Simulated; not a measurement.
## HgTe: field gradients at two levels of theory

Cell: a computed structure from the Materials Project (it need not be an observed phase), ions relaxed with PBE at fixed cell.

Space group P3_121 (No. 152); a = 4.6554, c = 10.4232 Å, γ = 120.00°.

| site | Wyckoff | site symmetry | x | y | z |
| --- | --- | --- | --- | --- | --- |
| Hg | 3a | .2. | 0.3288 | 0.3288 | 0.0000 |
| Te | 3b | .2. | 0.4781 | 0.4781 | 0.5000 |

One atom of each set is listed.

First run. All values are calculated (DFT, PBE, plane waves and PAW, scalar-relativistic, 420 eV cutoff, Γ-centred 8×8×4 k-points, Fermi–Dirac smearing 0.01 eV), not measured.

| site | V_zz (10²¹ V/m²) | η |
| --- | --- | --- |
| Hg | -38.3 | 0.11 |
| Te | -33.6 | 0.68 |

Second run. The same atoms and settings, except that the functional is r2SCAN and the cutoff is 500 eV.

Problem. What does the second run give?

Solution. 

```csv
site,V_zz,η,change of V_zz
Hg,-44.4,0.09,-6.13
Te,-35.0,0.66,-1.35
```

The largest change of V_zz is on Hg, from -38.3 to -44.4. In per cent, |V_zz| changes by +16 on Hg, +4 on Te (all sites that start above 0.5).

Spin–orbit coupling is left out, which by the program's warning shifts gradients at and beside heavy atoms such as Hg by some per cent, and by up to a factor of two.

Run times: of two timed runs behind this (inputs of 6 atoms), the shorter needed 1.8 min of wall time and the longer 2.1 min, on one thread of Arm Neoverse V2. Launch command: `dft run input.yaml --threads 1 --pin off --max-ram 3072MiB --backend cpu --events-out ev --progress --plain --runs-dir out`. The hosts were shared, so the times are rough. The program was a development build.
